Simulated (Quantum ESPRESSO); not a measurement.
Input of a Quantum ESPRESSO 7.5 run:

File pw.in:

```
&CONTROL
  calculation = 'scf'
  prefix = 'pwscf'
  outdir = './tmp'
  pseudo_dir = './pseudo'
  tprnfor = .true.
  tstress = .true.
  disk_io = 'low'
/
&SYSTEM
  ibrav = 0
  nat = 2
  ntyp = 2
  ecutwfc = 66
  nbnd = 20
  input_dft = 'pbesol'
  occupations = 'smearing'
  smearing = 'fd'
  degauss = 0.00367493
/
&ELECTRONS
  conv_thr = 4d-10
  electron_maxstep = 120
  mixing_beta = 0.5
/
ATOMIC_SPECIES
Hg   200.5920 Hg_ONCV_PBE-1.2.upf
S     32.0600 S_ONCV_PBE-1.2.upf
CELL_PARAMETERS bohr
   0.0000000000    5.2737815282    5.2737815282
   5.2737815282    0.0000000000    5.2737815282
   5.2737815282    5.2737815282    0.0000000000
ATOMIC_POSITIONS bohr
Hg     0.0000000000    0.0000000000    0.0000000000
S      5.2737815282    5.2737815282    5.2737815282
K_POINTS automatic
8 8 8 0 0 0
```

The input bands.in:

```
&CONTROL
  calculation = 'bands'
  prefix = 'pwscf'
  outdir = './tmp'
  pseudo_dir = './pseudo'
  disk_io = 'low'
  verbosity = 'high'
/
&SYSTEM
  ibrav = 0
  nat = 2
  ntyp = 2
  ecutwfc = 66
  nbnd = 20
  input_dft = 'pbesol'
  occupations = 'smearing'
  smearing = 'fd'
  degauss = 0.00367493
/
&ELECTRONS
  conv_thr = 1d-08
  electron_maxstep = 120
  mixing_beta = 0.5
  diago_full_acc = .true.
  startingwfc = 'random'
/
ATOMIC_SPECIES
Hg   200.5920 Hg_ONCV_PBE-1.2.upf
S     32.0600 S_ONCV_PBE-1.2.upf
CELL_PARAMETERS bohr
   0.0000000000    5.2737815282    5.2737815282
   5.2737815282    0.0000000000    5.2737815282
   5.2737815282    5.2737815282    0.0000000000
ATOMIC_POSITIONS bohr
Hg     0.0000000000    0.0000000000    0.0000000000
S      5.2737815282    5.2737815282    5.2737815282
K_POINTS crystal
60
 0.0000000000  0.0000000000  0.0000000000 1
 0.0625000000  0.0000000000  0.0625000000 1
 0.1250000000  0.0000000000  0.1250000000 1
 0.1875000000  0.0000000000  0.1875000000 1
 0.2500000000  0.0000000000  0.2500000000 1
 0.3125000000  0.0000000000  0.3125000000 1
 0.3750000000  0.0000000000  0.3750000000 1
 0.4375000000  0.0000000000  0.4375000000 1
 0.5000000000  0.0000000000  0.5000000000 1
 0.5000000000  0.0625000000  0.5625000000 1
 0.5000000000  0.1250000000  0.6250000000 1
 0.5000000000  0.1875000000  0.6875000000 1
 0.5000000000  0.2500000000  0.7500000000 1
 0.4375000000  0.3125000000  0.7500000000 1
 0.3750000000  0.3750000000  0.7500000000 1
 0.3375000000  0.3375000000  0.6750000000 1
 0.3000000000  0.3000000000  0.6000000000 1
 0.2625000000  0.2625000000  0.5250000000 1
 0.2250000000  0.2250000000  0.4500000000 1
 0.1875000000  0.1875000000  0.3750000000 1
 0.1500000000  0.1500000000  0.3000000000 1
 0.1125000000  0.1125000000  0.2250000000 1
 0.0750000000  0.0750000000  0.1500000000 1
 0.0375000000  0.0375000000  0.0750000000 1
 0.0000000000  0.0000000000  0.0000000000 1
 0.0625000000  0.0625000000  0.0625000000 1
 0.1250000000  0.1250000000  0.1250000000 1
 0.1875000000  0.1875000000  0.1875000000 1
 0.2500000000  0.2500000000  0.2500000000 1
 0.3125000000  0.3125000000  0.3125000000 1
 0.3750000000  0.3750000000  0.3750000000 1
 0.4375000000  0.4375000000  0.4375000000 1
 0.5000000000  0.5000000000  0.5000000000 1
 0.5250000000  0.4500000000  0.5250000000 1
 0.5500000000  0.4000000000  0.5500000000 1
 0.5750000000  0.3500000000  0.5750000000 1
 0.6000000000  0.3000000000  0.6000000000 1
 0.6250000000  0.2500000000  0.6250000000 1
 0.5833333333  0.2500000000  0.6666666667 1
 0.5416666667  0.2500000000  0.7083333333 1
 0.5000000000  0.2500000000  0.7500000000 1
 0.5000000000  0.2857142857  0.7142857143 1
 0.5000000000  0.3214285714  0.6785714286 1
 0.5000000000  0.3571428571  0.6428571429 1
 0.5000000000  0.3928571429  0.6071428571 1
 0.5000000000  0.4285714286  0.5714285714 1
 0.5000000000  0.4642857143  0.5357142857 1
 0.5000000000  0.5000000000  0.5000000000 1
 0.4821428571  0.4821428571  0.5357142857 1
 0.4642857143  0.4642857143  0.5714285714 1
 0.4464285714  0.4464285714  0.6071428571 1
 0.4285714286  0.4285714286  0.6428571429 1
 0.4107142857  0.4107142857  0.6785714286 1
 0.3928571429  0.3928571429  0.7142857143 1
 0.3750000000  0.3750000000  0.7500000000 1
 0.6250000000  0.2500000000  0.6250000000 1
 0.5937500000  0.1875000000  0.5937500000 1
 0.5625000000  0.1250000000  0.5625000000 1
 0.5312500000  0.0625000000  0.5312500000 1
 0.5000000000  0.0000000000  0.5000000000 1
```

Potentials or basis: SG15 PBE 1.2.

The run is started by

```sh
$ OMP_NUM_THREADS=1 pw.x -in pw.in > pw.out
$ OMP_NUM_THREADS=1 pw.x -in bands.in > bands.out
```

Task: Predict the band gap on the k mesh.

Result: None (metal or under the smearing width).

Task: Predict the pressure.

Result: -4.8 GPa.

Levels at the corners of the path, in eV from the Fermi level:
```
point  band 10  band 11  band 12  band 13  band 14  band 15  band 16  band 17
    Γ    -6.14    -1.27    -1.27    -1.27    -1.03     9.50     9.50     9.50
    X    -5.14    -4.42    -2.51    -2.51    -1.78     6.56     8.82    10.38
    W    -5.32    -3.68    -3.29    -3.29     2.10     6.17     7.23     7.23
    K    -5.52    -4.12    -3.67    -1.51     0.73     6.24     7.86     8.31
    Γ    -6.14    -1.27    -1.27    -1.27    -1.03     9.50     9.50     9.50
    L    -5.81    -4.86     0.11     0.11     2.99     4.64     5.48     5.48
    U    -5.52    -4.12    -3.67    -1.51     0.73     6.24     7.86     8.31
    W    -5.32    -3.68    -3.29    -3.29     2.10     6.17     7.23     7.23
    L    -5.81    -4.86     0.11     0.11     2.99     4.64     5.48     5.48
    K    -5.52    -4.12    -3.67    -1.51     0.73     6.24     7.86     8.31
    U    -5.52    -4.12    -3.67    -1.51     0.73     6.24     7.86     8.31
    X    -5.14    -4.42    -2.51    -2.51    -1.78     6.56     8.82    10.38
```

Caveat: the potentials were made for another functional, which shifts forces and pressure; spin-orbit coupling is left out, which moves the levels of the heavy elements.

Timing: a run of the PBEsol band structure behind this (2 atoms in its input) took 83 s (wall time) on one thread of Arm Neoverse V1. The host was shared, so the time is rough.
